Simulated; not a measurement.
**Si: distorted cells**

Method: DFT PBE, scalar-relativistic, plane waves, PAW.

Cutoff 420 eV; k points 10×10×10 on the computed 4-atom cell (Γ-centred); Gaussian smearing, width 0.05 eV; no spin polarisation.

Reference cell:

```yaml
crystal:
  lattice:
    - [-3.32544, 3.32544, 1.92239]
    - [3.32544, -3.32544, 1.92239]
    - [3.32544, 3.32544, -1.92239]
  atoms:
    - { symbol: Si, position: [0.17880, 0.17880, 0.35760] }
    - { symbol: Si, position: [0.82120, 0.82120, 0.64240] }
    - { symbol: Si, position: [0.17880, 0.82120, 0.00000] }
    - { symbol: Si, position: [0.82120, 0.17880, 0.00000] }
```

Each variant moves atoms of this cell by the vectors given, if any (Å), and then applies a symmetric strain (tensor components, Cartesian axes). The reference cell isn't relaxed at this level. Energies are per atom at zero smearing, counted from the lowest variant. Pressure is positive in compression.

1. strain (xx yy zz yz xz xy, %) 1.01 4.20 1.38 -1.44 0.25 1.29; moves: Si1 (-0.091, 0.011, 0.074); Si2 (0.177, 0.111, -0.033); Si3 (-0.109, -0.134, -0.025); Si4 (0.023, 0.012, -0.017)
2. strain (xx yy zz yz xz xy, %) 5.06 5.06 2.06 0.00 0.00 0.00; moves: Si1 (-0.106, -0.106, 0.000); Si2 (0.106, 0.106, 0.000); Si3 (0.106, -0.106, 0.000); Si4 (-0.106, 0.106, 0.000)
3. strain (xx yy zz yz xz xy, %) -0.78 -0.78 8.22 0.00 0.00 0.00; moves: Si1 (-0.071, -0.071, 0.000); Si2 (0.071, 0.071, 0.000); Si3 (0.071, -0.071, 0.000); Si4 (-0.071, 0.071, 0.000)

```csv
result,ΔE (meV/atom),P (GPa),largest force (eV/Å)
A,102.4,1.99,3.49
B,90.4,-2.79,2.81
C,0.0,-1.33,3.55
```

Problem. Which variant gave which result?

Solution. A is 3, B is 2, C is 1. The pressure falls as the cell grows: from the smallest volume to the largest the variants are 3, 1, 2.

This form isn't the element's structure at ambient conditions.

Run times: 3 timed runs behind this (PBE single point; inputs of 4 atoms) took 16 s to 2 min of wall time each, on one thread (processor not recorded). Launch command: `dft run input.yaml --threads 1 --pin off --max-ram 1331MiB --backend cpu --events-out ev --progress --plain --runs-dir out`. The program was a development build.
